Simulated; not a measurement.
# SiNi2O4: from the start to rest, part 2 of 2

Wanted: the geometry at rest of SiNi2O4 (a database entry, slightly rescaled), relaxing the atoms in a fixed cell, and its electronic structure there.

DFT, PBE, with U_eff = 1.24 eV on Ni d, collinear spin, plane waves, PAW. Relaxing the atoms in a fixed cell. The steps go on from the part before.

## (3) The output, continued

Output, continued:

```text
SCF iter   5: F=-29169.979076 eV  HF=-29169.979078 eV  |F-HF|=1.49e-6  |Δ(HF+E_count)|=   1.17e-6  Δρ=4.27e-5 (↑2.48e-5 ↓4.27e-5)  dr2=3.55e-6  dr2_m=5.06e-7  M=8.000 μB ∫|m|=8.185 μB  ethr=1.46e-8  ⟨swp⟩=10.2  Hψ=79381  notcnv=0
SCF 3 converged in 5 iterations: F = -29169.979076 eV  dr2 = 3.55e-6
  Residual-converged pass: ⟨swp⟩=1.0  Hψ=10836  notcnv=0  max |occ|·‖R‖ = 7.0e-9 eV (tolerance 1.0e-8 eV)  dr2=3.55e-6  dr2_m=5.06e-7  dr2_onsite=7.75e-7  max |Δocc| = 6.9e-25
relax step   2: F+E_penalty+E_count = -29169.97907636 eV  Δ(F+E_penalty+E_count) = -3.233e-2 eV  max|allowed force component| = 4.133e-1 eV/Å  Δτ_max = 0.0111 Å  (5 SCF iters, dr2 threshold 2.78e-5 eV, accepted)
SCF iter   1: F=—  HF=-29169.990198 eV  |F-HF|=—  |Δ(HF+E_count)|=         —  Δρ=4.00e-3 (↑3.80e-3 ↓4.00e-3)  dr2=1.04e-2  dr2_m=1.35e-2  M=8.000 μB ∫|m|=8.183 μB  β_m=0.30  ethr=7.16e-5  ⟨swp⟩=2.6  Hψ=20276  notcnv=0  defer=1392
preconditioner: auto → Resta (q_TF=auto, 2.730 Å⁻¹)  ε∞=6.5  [insulator: Δε(μ)=1.575 eV  Ē_g=13.745 eV  σ=0.024 eV  W_gap=1.00  n_scr=58 (ndim 8)  ℏωp=32.2 eV  f_vac=0.000  D(μ)=0.00/eV (n_scr^D=0)  ε∞_Penn≈6.5]
spin=Collinear: Resta preconditioning applied to the charge; magnetization (m = ρ↑ − ρ↓) channel mixes plain (no charge-response kernel on spin).
SCF iter   2: F=—  HF=-29169.994134 eV  |F-HF|=—  |Δ(HF+E_count)|=   3.94e-3  Δρ=2.77e-3 (↑2.65e-3 ↓2.77e-3)  dr2=4.25e-3  dr2_m=6.62e-3  M=8.000 μB ∫|m|=8.183 μB  β_m=0.59  ethr=8.11e-6  ⟨swp⟩=1.5  Hψ=12474  notcnv=0  defer=1392
SCF iter   3: F=—  HF=-29169.998755 eV  |F-HF|=—  |Δ(HF+E_count)|=   4.62e-3  Δρ=9.40e-4 (↑6.43e-4 ↓9.40e-4)  dr2=1.71e-3  dr2_m=1.56e-4  M=8.000 μB ∫|m|=8.183 μB  β_m=0.51  ethr=3.32e-6  ⟨swp⟩=2.0  Hψ=17550  notcnv=0  defer=1392
SCF iter   4: F=—  HF=-29169.998425 eV  |F-HF|=—  |Δ(HF+E_count)|=   3.30e-4  Δρ=2.02e-4 (↑9.59e-5 ↓2.02e-4)  dr2=5.62e-5  dr2_m=7.78e-6  M=8.000 μB ∫|m|=8.183 μB  β_m=0.56  ethr=1.34e-6  ⟨swp⟩=2.5  Hψ=16441  notcnv=0  defer=1392
SCF iter   5: F=-29169.998421 eV  HF=-29169.998423 eV  |F-HF|=2.81e-6  |Δ(HF+E_count)|=   1.50e-6  Δρ=7.25e-5 (↑5.48e-5 ↓7.25e-5)  dr2=1.05e-5  dr2_m=1.28e-6  M=8.000 μB ∫|m|=8.183 μB  ethr=8.34e-9  ⟨swp⟩=16.0  Hψ=97510  notcnv=0
SCF 4 converged in 5 iterations: F = -29169.998421 eV  dr2 = 1.05e-5
relax step   3: F+E_penalty+E_count = -29169.99842055 eV  Δ(F+E_penalty+E_count) = -1.934e-2 eV  max|allowed force component| = 6.996e-3 eV/Å  Δτ_max = 0.0188 Å  (5 SCF iters, dr2 threshold 1.07e-5 eV, accepted)
iter 1 solved again at ethr=8.20e-9 eV; its pass at ethr=3.10e-3 eV (dr2=1.05e-5 eV) is discarded
SCF iter   1: F=—  HF=-29169.998423 eV  |F-HF|=—  |Δ(HF+E_count)|=         —  Δρ=7.25e-5 (↑5.48e-5 ↓7.25e-5)  dr2=1.05e-5  dr2_m=1.28e-6  M=8.000 μB ∫|m|=8.183 μB  β_m=0.30  ethr=8.20e-9  ⟨swp⟩=1.0  Hψ=24948  notcnv=0
preconditioner: auto → Resta (q_TF=auto, 2.730 Å⁻¹)  ε∞=6.5  [insulator: Δε(μ)=1.589 eV  Ē_g=13.739 eV  σ=0.024 eV  W_gap=1.00  n_scr=58 (ndim 8)  ℏωp=32.2 eV  f_vac=0.000  D(μ)=0.00/eV (n_scr^D=0)  ε∞_Penn≈6.5]
spin=Collinear: Resta preconditioning applied to the charge; magnetization (m = ρ↑ − ρ↓) channel mixes plain (no charge-response kernel on spin).
SCF iter   2: F=—  HF=-29169.998423 eV  |F-HF|=—  |Δ(HF+E_count)|=   2.56e-8  Δρ=5.10e-5 (↑4.04e-5 ↓5.10e-5)  dr2=5.80e-6  dr2_m=6.48e-7  M=8.000 μB ∫|m|=8.183 μB  β_m=0.65  ethr=8.20e-9  ⟨swp⟩=1.0  Hψ=8924  notcnv=0
SCF iter   3: F=—  HF=-29169.998424 eV  |F-HF|=—  |Δ(HF+E_count)|=   6.17e-7  Δρ=2.55e-5 (↑1.38e-5 ↓2.55e-5)  dr2=1.28e-6  dr2_m=8.34e-8  M=8.000 μB ∫|m|=8.183 μB  β_m=0.61  ethr=4.53e-9  ⟨swp⟩=2.2  Hψ=14038  notcnv=0
SCF iter   4: F=—  HF=-29169.998424 eV  |F-HF|=—  |Δ(HF+E_count)|=   1.41e-8  Δρ=1.57e-5 (↑6.35e-6 ↓1.57e-5)  dr2=2.97e-7  dr2_m=4.20e-8  M=8.000 μB ∫|m|=8.183 μB  β_m=0.68  ethr=9.98e-10  ⟨swp⟩=2.1  Hψ=16166  notcnv=0
SCF iter   5: F=-29169.998424 eV  HF=-29169.998424 eV  |F-HF|=4.46e-9  |Δ(HF+E_count)|=   5.19e-8  Δρ=6.73e-6 (↑3.40e-6 ↓6.73e-6)  dr2=5.04e-8  dr2_m=1.01e-8  M=8.000 μB ∫|m|=8.183 μB  ethr=7.81e-11  ⟨swp⟩=9.5  Hψ=63574  notcnv=0
SCF 5 converged in 5 iterations: F = -29169.998424 eV  dr2 = 5.04e-8
relax step   4: F+E_penalty+E_count = -29169.99842399 eV  Δ(F+E_penalty+E_count) = -3.440e-6 eV  max|allowed force component| = 7.551e-3 eV/Å  Δτ_max = 0.0000 Å  (5 SCF iters, accepted)
WARN: the relaxation ended near the 48 symmetry operations of its rattled start. A stable structure does so, and so can a saddle point along a move or strain that wasn't checked. `relax.random_displacement` or `relax.escape_saddle: true` tries the moves, and a distorted `crystal.lattice` a strain
SCF converged after 5 iterations
Magnetization: 8.0000 μB (68.0000 up, 60.0000 down)
Absolute magnetization: 8.1780 μB (∫|ρ↑−ρ↓|, with the PAW one-centre terms)
Spin contamination: 0.0082 ħ² per cell (⟨S²⟩ above its minimum at these occupations)
Per-site moments (μB) at R_I (Å): [(1.5922205625249113, 0.8424653151213156), (1.5922505434951382, 0.842544942389436), (1.5922205948497528, 0.8424657996958737), (1.5921839114327259, 0.8423556357842871), (0.012479791975275717, 0.6812434856757009), (0.012482010152989447, 0.6812421317001051), (0.14773119797903722, 0.6812928844898591), (0.14775690510714076, 0.6812434856757009), (0.1478011197719608, 0.6812421317001051), (0.14777472680540488, 0.6812960509174143), (0.1477955095520504, 0.6812458128915165), (0.14785249704815154, 0.681281446927052), (0.1478219041103425, 0.6813318288827499), (0.1477673112658723, 0.6812834051970921)]
Free energy (F): -29169.998424 eV
Harris-Foulkes:  -29169.998424 eV  (|F-HF|=4.46e-9)
Internal energy: -29169.998424 eV  (E = F + TS)
E sigma→0 (E₀):  -29169.998424 eV
Fermi energy:    12.336383 eV
--- Per-component energies (eV) ---
  E_band       = -1459.352430
  E_kinetic    = 2617.159826
  E_local      = -20735.228958  (includes V_loc(G=0)·N_el)
  E_nonlocal   = 3007.412936
  E_hartree    = 8680.989404
  E_xc         = -1035.895508
  E_vxc        = -1279.448816  (∫ρ·V_xc dr)
  E_hubbard    = 0.916477  (on-site DFT+U / exact-exchange correction)
  E_vhub       = -18.909623  (the Hubbard potential's part of the band-sum identity)
  E_paw        = -8825.882182  (= ΣΔE_a)
  E_vpaw       = -2412.341962  (= ΣTr[D̂ρ^β])
  E_aug_tail   = 0.023307  (compensation charges beyond the density's cutoff)
  E_ewald      = -12879.493726
  E_smearing   = -0.000000  (= −TS)
  E_closure    = -0.000000  (closes the sum)
  Σ components = -29169.998424   (vs F -29169.998424, Δ=0.00e0)
--- Forces (eV/Å), atoms counted from 1 ---
  atom   1  Ni    -0.00387303    -0.00028093    -0.00345221
  atom   2  Ni     0.00216520    -0.00177075    -0.00081708
  atom   3  Ni    -0.00293516    -0.00407762     0.00181985
  atom   4  Ni    -0.00378527    -0.00465801    -0.00255021
  atom   5  Si    -0.00095238    -0.00469291    -0.00220803
  atom   6  Si    -0.00369912     0.00037302    -0.00278029
  atom   7  O     -0.00276108    -0.00191615    -0.00313489
  atom   8  O      0.00312551     0.00378359     0.00185128
  atom   9  O      0.00014570     0.00050836     0.00754718
  atom  10  O      0.00315310     0.00605292     0.00131589
  atom  11  O      0.00669282     0.00225593    -0.00065161
  atom  12  O     -0.00322097     0.00125458    -0.00400027
  atom  13  O      0.00483164     0.00265945     0.00231341
  atom  14  O      0.00108982     0.00052800     0.00469747
  max |Σ_I F_I| component: 4.95e-5 eV/Å
--- Stress (GPa, compression-positive) ---
       11.972625       0.000625      -0.006798
        0.000084      11.979617       0.002994
       -0.006905       0.002961      11.970975
  P = ⅓ Tr σ = 11.9744 GPa (119.744 kbar)
--- Band table (eV; the first three rows and the last of 126) ---
  k-point 0 ↑: bands = ["-92.4805", "-92.4770", "-92.4770", "-92.4769", "-52.9290", "-52.9289", "-52.9289", "-52.9288", "-52.9287", "-52.9149", "-52.9149", "-52.9149", "-52.7728", "-52.7343", "-52.7342", "-52.7342", "-9.2903", "-7.9166", "-7.3168", "-7.3167", "-7.3165", "-7.1182", "-7.1181", "-7.1179", "1.7745", "2.7976", "3.6746", "3.6747", "3.6749", "5.4994", "5.4996", "5.8058", "5.8060", "5.8063", "6.1865", "6.1866", "6.1868", "6.6323", "6.6326", "6.7976", "6.7979", "6.7982", "8.3500", "8.5421", "8.5421", "8.5422", "8.5867", "8.5870", "9.1412", "9.1413", "9.1413", "9.2702", "9.2704", "9.2705", "9.7118", "9.7118", "9.7119", "9.9649", "9.9649", "9.9649", "10.9760", "10.9762", "11.0155", "11.0158", "11.0160", "11.5507", "11.5511", "11.5513", "14.7949", "16.9446", "17.2438", "17.2439", "17.2442", "19.5437", "19.5439", "19.5447", "22.2111", "23.1837", "23.1837", "23.1840", "23.3905", "23.5768"]
  k-point 1 ↑: bands = ["-92.4803", "-92.4772", "-92.4770", "-92.4769", "-52.9289", "-52.9288", "-52.9288", "-52.9276", "-52.9276", "-52.9162", "-52.9161", "-52.9149", "-52.7702", "-52.7371", "-52.7344", "-52.7343", "-9.1668", "-8.0008", "-7.4581", "-7.3021", "-7.3018", "-7.1401", "-7.1398", "-7.0878", "2.0561", "2.8409", "3.8896", "3.8898", "3.9594", "5.3942", "5.3946", "5.4625", "5.7717", "5.7720", "6.1093", "6.1513", "6.1516", "6.6428", "6.6433", "6.7323", "6.9571", "6.9572", "8.0164", "8.0167", "8.3489", "8.5806", "8.6960", "8.8046", "8.8049", "9.0363", "9.0370", "9.3902", "9.4665", "9.4668", "9.6913", "9.6914", "9.7099", "9.8773", "10.0152", "10.0154", "10.7347", "10.8682", "10.8685", "10.9792", "10.9795", "11.3377", "11.3379", "11.4393", "15.4455", "17.2818", "17.6793", "17.6796", "17.7624", "19.5786", "19.9893", "19.9899", "21.6961", "22.8468", "22.8473", "23.0348", "23.3591", "23.5173"]
  k-point 2 ↑: bands = ["-92.4797", "-92.4776", "-92.4770", "-92.4769", "-52.9289", "-52.9288", "-52.9285", "-52.9244", "-52.9244", "-52.9192", "-52.9191", "-52.9149", "-52.7645", "-52.7431", "-52.7345", "-52.7344", "-8.8562", "-8.2639", "-7.6603", "-7.2617", "-7.2615", "-7.1921", "-7.1918", "-7.0451", "2.6520", "2.9284", "4.3631", "4.4654", "4.4658", "4.9884", "5.1871", "5.1874", "5.3649", "5.3654", "6.1001", "6.3389", "6.3392", "6.6408", "6.6688", "6.6690", "6.9893", "6.9896", "7.1838", "7.7150", "7.7155", "8.7580", "8.7582", "8.8356", "8.9560", "9.0558", "9.0560", "9.4912", "9.6290", "9.6297", "9.7046", "9.7237", "9.7390", "9.7395", "10.0555", "10.0555", "10.2480", "10.5467", "10.5471", "10.8937", "10.8941", "11.1229", "11.1236", "11.2384", "16.7066", "17.6174", "18.5814", "18.5818", "18.6165", "19.8003", "20.4940", "20.4947", "20.9566", "22.1400", "22.5944", "22.5946", "23.3143", "23.4890"]
  k-point 62 ↓: bands = ["-90.3872", "-90.3856", "-90.3845", "-90.3844", "-50.8528", "-50.8378", "-50.8331", "-50.8320", "-50.8273", "-50.8253", "-50.8214", "-50.8201", "-50.8194", "-50.8148", "-50.8146", "-50.8122", "-8.4433", "-8.0665", "-7.4730", "-7.0863", "-7.0210", "-6.8392", "-6.8299", "-6.7624", "3.2810", "3.3603", "4.5676", "4.8685", "5.0318", "5.4336", "5.5557", "5.5975", "6.1709", "6.2553", "6.3864", "7.0210", "7.0416", "7.1085", "7.3627", "7.4445", "8.0317", "8.0825", "8.1705", "8.3934", "8.4746", "8.7848", "9.0096", "9.2339", "9.9135", "10.1533", "10.2372", "10.3192", "10.4388", "10.6370", "10.6785", "10.7304", "10.7797", "10.9786", "11.0348", "11.0807", "13.4417", "13.5614", "13.5717", "13.6457", "13.7076", "13.7267", "13.7918", "13.8955", "17.7674", "18.0975", "19.1453", "19.3108", "19.3284", "19.9132", "20.7338", "21.2265", "21.7378", "21.9246", "22.6090", "22.7607", "23.5087", "23.7333"]
Occupation matrices written to <dir>
--- Relaxed structure (4 steps of the walk, 4 accepted, 0 SCFs on fresh bases) ---
  F+E_penalty+E_count = -29169.99842399 eV   max|allowed force component| = 7.551e-3 eV/Å
  atoms:
    - { symbol: Ni, position: [0.6256208200303587, 0.6247651787866658, 0.6251402019479378] }
    - { symbol: Ni, position: [0.12568753412699318, 0.6246729814267677, 0.6251934668897988] }
    - { symbol: Ni, position: [0.6257307264429283, 0.6246835266250069, 0.1251793302784321] }
    - { symbol: Ni, position: [0.6257572950355496, 0.12469582489788744, 0.6252748261084143] }
    - { symbol: Si, position: [0.0007102274186735016, -0.00028191905153673245, 0.00020661183446959655] }
    - { symbol: Si, position: [0.25071069474462293, 0.24971269234483187, 0.250211822628703] }
    - { symbol: O, position: [0.37012188741532126, 0.36907189062905243, 0.36958747276086606] }
    - { symbol: O, position: [0.35883027192854766, 0.8803043031535542, 0.8807394512310047] }
    - { symbol: O, position: [0.36997142419151036, 0.3690313515181087, 0.8920925055566189] }
    - { symbol: O, position: [0.8812336547846398, 0.3578657081536978, 0.8806935268423095] }
    - { symbol: O, position: [0.8925894407523487, 0.3690599289093488, 0.3694562162249153] }
    - { symbol: O, position: [0.8813228892569198, 0.8803914451278596, 0.8807805610746655] }
    - { symbol: O, position: [0.37004525034218494, 0.8915462288179248, 0.36947806905824054] }
    - { symbol: O, position: [0.8812637504288904, 0.8802787432743607, 0.3583476466537161] }
--- Löwdin populations: 14 sites ---
  site symbol       q [e]    m [muB]
     0     Ni     16.8459     1.5620
     1     Ni     16.8459     1.5620
     2     Ni     16.8459     1.5620
     3     Ni     16.8459     1.5620
     4     Si      2.3727     0.0310
     5     Si      2.3726     0.0310
     6      O      6.8776     0.2100
     7      O      6.8777     0.2100
     8      O      6.8777     0.2101
     9      O      6.8777     0.2101
    10      O      6.8777     0.2101
    11      O      6.8777     0.2102
    12      O      6.8777     0.2101
    13      O      6.8777     0.2100
  spilling = 0.006638 (of n_electrons = 128.000000)
--- Bader charges: 14 sites ---
  site symbol  charge [e]  shift [e]    m [muB]
     0     Ni      1.2352     0.0059     1.6180
     1     Ni      1.2352     0.0059     1.6180
     2     Ni      1.2352     0.0059     1.6180
     3     Ni      1.2352     0.0059     1.6180
     4     Si      3.2264     0.0108     0.0219
     5     Si      3.2264     0.0108     0.0219
     6      O     -1.4243     0.0002     0.1855
     7      O     -1.4243     0.0002     0.1855
     8      O     -1.4242     0.0002     0.1856
     9      O     -1.4242     0.0002     0.1855
    10      O     -1.4242     0.0002     0.1855
    11      O     -1.4241     0.0002     0.1856
    12      O     -1.4241     0.0002     0.1856
    13      O     -1.4242     0.0002     0.1855
  estimated error of the sums over rays = 3.5e-4 e
```

It took 19 min on 2 threads, shared host; peak memory 1.4 GiB.

Step by step:

```
step  energy from step 1 (eV/cell)  largest force component (eV/Å)
   1                        0.0000                          0.6673
   2                       -0.0323                          0.4133
   3                       -0.0517                          0.0070
   4                       -0.0517                          0.0076
```

Step 1 is the start, which the program shook by about 0.01 Å to leave a possible saddle point. Step 4 solves the same geometry again.

The largest move, 0.02 Å, is shared by several atoms, O7 among them.

## (4) Total and projected density of states

Counts of states in windows (eV from the Fermi level; tetrahedra), total and projected:

| from | to | total | up | down | Ni d | O p |
| --- | --- | --- | --- | --- | --- | --- |
| -9.0 | -8.0 | 2.68 | 1.44 | 1.24 | 0.25 | 1.79 |
| -8.0 | -7.0 | 6.89 | 4.06 | 2.83 | 0.97 | 4.70 |
| -7.0 | -6.0 | 9.07 | 4.21 | 4.87 | 1.40 | 6.70 |
| -6.0 | -5.0 | 11.01 | 7.06 | 3.98 | 3.13 | 7.41 |
| -5.0 | -4.0 | 7.80 | 3.18 | 4.62 | 2.24 | 5.29 |
| -4.0 | -3.0 | 10.11 | 4.79 | 5.30 | 3.98 | 5.84 |
| -3.0 | -2.0 | 13.65 | 10.11 | 3.56 | 10.68 | 2.59 |
| -2.0 | -1.0 | 15.53 | 6.93 | 8.59 | 10.39 | 4.71 |
| -1.0 | 0.0 | 0.23 | 0.23 | 0.00 | 0.09 | 0.14 |
| 0.0 | 1.0 | 0.32 | 0.00 | 0.32 | 0.25 | 0.03 |
| 1.0 | 2.0 | 7.69 | 0.00 | 7.69 | 5.90 | 1.35 |
| 2.0 | 3.0 | 0.01 | 0.01 | 0.00 | 0.00 | 0.00 |
| 3.0 | 4.0 | 0.26 | 0.15 | 0.10 | 0.00 | 0.03 |
| 4.0 | 5.0 | 0.75 | 0.44 | 0.31 | 0.01 | 0.11 |

On the mesh the valence top lies at -0.79 eV and the conduction bottom at 0.80 eV on this scale.

## (5) Populations, charges, moments

Gathered by element (positive charge: electrons given up): Löwdin charges also hold the electrons that the projection spills.

| element | atoms | Bader charge (e) | Bader volume (Å³) | Löwdin charge (e) | Bader moment, size (μB) |
| --- | --- | --- | --- | --- | --- |
| Ni | 4 | +1.24 | 8.2 | +1.15 | 1.62 |
| Si | 2 | +3.23 | 3.1 | +1.63 | 0.02 |
| O | 8 | -1.42 | 11.1 | -0.88 | 0.19 |

The Löwdin projection spills 0.7 % of the electrons and depends on the orbitals chosen; where it disagrees with Bader's partition, neither is an observable.

Eigenvalues of the corrected shells' occupation matrices:

```
atom  shell  spin               eigenvalues
 Ni1      d    up  0.99 0.99 0.99 1.00 1.00
 Ni1      d  down  0.20 0.20 0.99 0.99 0.99
 Ni2      d    up  0.99 0.99 0.99 1.00 1.00
 Ni2      d  down  0.20 0.20 0.99 0.99 0.99
 Ni3      d    up  0.99 0.99 0.99 1.00 1.00
 Ni3      d  down  0.20 0.20 0.99 0.99 0.99
 Ni4      d    up  0.99 0.99 0.99 1.00 1.00
 Ni4      d  down  0.20 0.20 0.99 0.99 0.99
```

The main site moments: Ni1 up, Ni2 up, Ni3 up, Ni4 up.

## (6) Fields in real space

Maps in the plane spanned by b and c at height 0.370 along a (axes of the input's cell), one cell: b runs left to right (17 points from zero), c bottom to top (17 points), 60° apart. Inside the augmentation spheres the fields are the smooth ones.

Valence density. Ten steps from '0' (0.08 e/Å³) to '9' (7.59 e/Å³), finer at the low end (step k begins (100^(k/10) - 1)/99 of the way up):
```
31036998520147986
52125899741136998
74113589752124799
64211356642112467
43211123432111234
11111112221111111
00022221221122210
00124543222234542
31136775322246775
53236998531236998
74335899742125899
75334689752113589
65422456642111356
33322333322111123
11234332110122110
00135543100134421
10136775300146753
```

ELF. Ten even steps from '0' (0.03) to '9' (0.84):
```
60059758930189789
93029935971069728
96104997982018978
97100489982002899
84100024541000168
21000000110000001
00012210000012210
00158872010148873
50169998300159999
94169858820049758
98249935971028935
99517998982004998
99601799982000499
65310146651000025
11136521110011100
00159984000147630
10169999500289996
```

Atoms within 0.2 Å of the plane, in fractions of b and c: O at (0.37, 0.37), O at (0.88, 0.88), O at (0.37, 0.89), O at (0.89, 0.37).

Scans along the contacts give these minima of the density:

```
contact  length (Å)  minimum at (fraction)  density (e/Å³)  ELF
 Si6–O9       1.651             none clear               –    –
Ni4–O12       2.042   deep in a PAW sphere               –    –
```

## (7) What came out

The summary covers parts 1 to 2.

| quantity | value |
| --- | --- |
| moves | 2 |
| energy gained | 3.7 meV/atom |
| largest move | 0.02 Å (O) |
| space group (0.01 Å), before / after | Fd-3m / Fd-3m |
| pressure left in the fixed cell | 12.0 GPa |
| gap (mesh) | 1.59 eV, between the spins |
| least direct gap | 2.05 eV |
| gap on the mesh, spin up / down | 3.24 / 2.03 eV |
| Bader charges | Ni +1.24, Si +3.23, O -1.42 e |
| net moment | 8.00 μB per cell |
| largest moment | 1.62 μB on Ni (Bader basin) |

**Reading.** In the fixed cell the largest move of an atom is 0.02 Å; the energy fell by 3.7 meV per atom. The fixed cell still holds a mean pressure of 12.0 GPa, so it would expand if let free. It is gapped: 1.59 eV, with the least direct gap at 2.05 eV; within 0.7 eV of the edges the states project mainly on Ni d (63 %) and O p (35 %) below and Ni d (77 %) and O p (16 %) above. Spin sits mostly on Ni (1.62 μB); the arrangement is parallel, with 8.00 μB net per cell. Si loses most charge (+3.23 e on average) and O gains most (-1.42 e).

Caveats: the program displaced the start to leave a saddle point; one start, so the state may not be the lowest; gaps of Fe, Co and Ni magnets can come out low on these datasets; the SCF threshold is loose for a stress.
